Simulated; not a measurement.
# TiSi: the effect of functional

The system is TiSi.

```
CELL_PARAMETERS angstrom
1.82821 -2.13165 0.00000
1.82821 2.13165 0.00000
0.00000 0.00000 3.82913
ATOMIC_POSITIONS crystal
Ti 0.50000 0.50000 0.00000
Si 0.00000 0.00000 0.50000
```

The cell comes from a database or a generator and needn't be the stable form of this composition.

The cell isn't the ideal one: volume scaled by 1.02.

Alike in all runs:

* Program: an electronic-structure code
* Task: single point
* Potentials or basis: all-electron LAPW, scalar-relativistic
* Cutoff: 236 eV (chosen from the basis error)
* Basis error allowed: 0.001 eV/atom
* k mesh: 10 × 10 × 7
* Occupations: fermi-dirac, width 0.05 eV
* Spin: no spin polarisation

Q: One run gave: pressure -4.4 GPa. Which functional did it use?
A. LDA
B. r2SCAN
C. PBEsol

A: B.

```csv
functional,pressure (GPa)
LDA,-10.2
PBEsol,-6.8
r2SCAN,-4.4
```

Runs at the PBE level aren't shown here.

Wall-clock times with 2 atoms in the input: LDA single point, 11 s; PBEsol single point, 11 s; r2SCAN single point, 15 s. They ran on one thread of Intel Xeon Platinum 8488C (Sapphire Rapids). Each time covers all that its run computed. The hosts were shared, and the program was a development build.
